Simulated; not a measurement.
**A vibration from a frozen displacement in Cu₂O**

Theory: DFT PBEsol, scalar-relativistic, plane waves, PAW. Cutoff 420 eV, Γ-centred 8×8×8 k-points, Gaussian smearing of 0.05 eV. No spin polarisation. Energies are free energies at this smearing, counted from the undisturbed cell; pressure is positive in compression.

Zero of the scan (relaxed at this level):

```
Cu O
1.0
     4.22235    0.00000    0.00000
     0.00000    4.22235    0.00000
     0.00000    0.00000    4.22235
Cu O
4 2
Direct
  0.25000 0.25000 0.25000
  0.25000 0.75000 0.75000
  0.75000 0.75000 0.25000
  0.75000 0.25000 0.75000
  0.00000 0.00000 0.00000
  0.50000 0.50000 0.50000
```

Every O atom is moved by x along the Cartesian unit vector (0.577, 0.577, 0.577); the cell and all other atoms stay fixed. The cell's volume is 75.28 Å³; the moved atoms weigh 31.998 u together and the others 254.184 u. Some rows repeat others by symmetry and weren't run.

| x (Å) | ΔE (meV/cell) | total force on the moved atoms along the move (eV/Å) | pressure (GPa) |
| --- | --- | --- | --- |
| -0.1000 | 195.60 | 3.9579 | 0.9485 |
| -0.0875 | 149.35 | 3.4440 | 0.7235 |
| -0.0750 | 109.46 | 2.9381 | 0.5293 |
| -0.0625 | 75.87 | 2.4387 | 0.3659 |
| -0.0500 | 48.48 | 1.9446 | 0.2329 |
| -0.0375 | 27.23 | 1.4547 | 0.1298 |
| -0.0250 | 12.09 | 0.9680 | 0.0562 |
| -0.0125 | 3.02 | 0.4836 | 0.0123 |
| 0.0000 | 0.00 | 0.0000 | -0.0022 |
| 0.0125 | 3.02 | -0.4836 | 0.0123 |
| 0.0250 | 12.09 | -0.9680 | 0.0562 |
| 0.0375 | 27.23 | -1.4547 | 0.1298 |
| 0.0500 | 48.48 | -1.9446 | 0.2329 |
| 0.0625 | 75.87 | -2.4387 | 0.3659 |
| 0.0750 | 109.46 | -2.9381 | 0.5293 |
| 0.0875 | 149.35 | -3.4440 | 0.7235 |
| 0.1000 | 195.60 | -3.9579 | 0.9485 |

Task: What frequency belongs to this motion?

Result: The force constant is k = −dF/dx = 38.687 eV/Å², from the parabola through x = -0.0125, 0 and 0.0125. In every cell the moved atoms swing against the rest, so the mass is μ = m₁m₂/(m₁ + m₂) = 28.420 u, and ν̃ = 521.5 cm⁻¹ × √(|k|/μ) = 608 cm⁻¹. The pattern needn't be a normal mode: ν̃² is then a weighted mean of the squared nonzero frequencies at the zone centre of this cell, taken without macroscopic field, so it lies between the lowest and the highest of them.

Task: How far does the harmonic law reach?

Result: At x = -0.100 Å, kx²/2 = 193.44 meV against the computed 195.60 meV (+1.1 %): the well is still close to harmonic there.

Task: The pressure changes with x². What does that say about the frequency under compression?

Result: With E = k(V)x²/2, k ∝ V^(−2γ) and x scaling with the cell as V^(1/3), P − P0 = −∂E/∂V = (2γ − 2/3) ΔE/V. At x = 0.0250 Å, V(P − P0) = 75.28 × 0.05833 / 160.2 eV = 27.41 meV and ΔE = 12.09 meV, so γ = 1/3 + V(P − P0)/(2ΔE) = 1.47. This is the Grüneisen parameter of the motion under uniform scaling of the cell: shrinking the cell evenly by 1 % in volume raises the frequency by about 1.47 %.

Cost: 9 runs of about 2.6 core-minutes in all, on Oxide Virtual Turin-like Processor (Zen 5) (shared hosts).

The 608 cm⁻¹ belongs to a stiff, polar motion of oxygen against copper, in the region of the known upper infrared-active transverse mode of cuprite. Moving an oxygen inside its copper tetrahedron must change Cu–O bond lengths, and the short, partly covalent bonds of linearly coordinated Cu(I) resist this far more than they resist bending. The low oxygen mass raises the frequency further.

The exact evenness of the well comes from symmetry: the two oxygens sit in oppositely oriented tetrahedra, so their cubic terms cancel. The small hardening at large displacement is therefore a higher even-order effect, and the nearly parabolic well doesn't imply weak cubic coupling between phonons.

The positive Grüneisen parameter of 1.47 fits bond stretching, which stiffens as the bonds shorten. It doesn't conflict with the well-known negative thermal expansion of Cu₂O at low temperature, which is driven by soft, low-frequency modes involving transverse copper motion and bending of the network, not by this stiff vibration.
